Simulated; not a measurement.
# MoP2 at several levels of theory

One geometry, relaxed with PBE, and single points on it; plane waves with PAW potentials, scalar-relativistic unless the row names spin-orbit coupling. No spin polarisation. Meshes are on the primitive cell of 6 atoms. Gaps are the least over mesh and band path; pressure is positive in compression. Smearing is Gaussian, 0.10 eV.

```cif
data_structure
_symmetry_space_group_name_H-M 'Cmc2_1'
_symmetry_Int_Tables_number 36
_cell_length_a 3.1615
_cell_length_b 11.2248
_cell_length_c 5.0074
_cell_angle_alpha 90.000
_cell_angle_beta 90.000
_cell_angle_gamma 90.000
_cell_volume 177.70
loop_
_atom_site_label
_atom_site_type_symbol
_atom_site_symmetry_multiplicity
_atom_site_Wyckoff_symbol
_atom_site_fract_x
_atom_site_fract_y
_atom_site_fract_z
_atom_site_occupancy
Mo1 Mo 4 a 0.50000 0.59333 0.49838 1
P1 P 4 a 0.50000 0.93060 0.38001 1
P2 P 4 a 0.00000 0.70186 0.19661 1
```

```json
{"level": "PBE", "cutoff (eV)": "420", "k mesh": "12×12×8", "gap (eV)": "0", "pressure (GPa)": "0.0", "rough cost with bands (core-min)": "4"}
```

Task: What do r2SCAN, LDA give on the same cell?

Result:
| level | cutoff (eV) | k mesh | gap (eV) | pressure (GPa) | rough cost with bands (core-min) |
| --- | --- | --- | --- | --- | --- |
| r2SCAN | 500 | 12×12×8 | 0 | -1.1 | 6 |
| LDA | 420 | 12×12×8 | 0 | -8.2 | 4 |

Hardware used for the timed run behind this: 2 threads of Arm Neoverse V2. The host was shared, and the program was a development build.
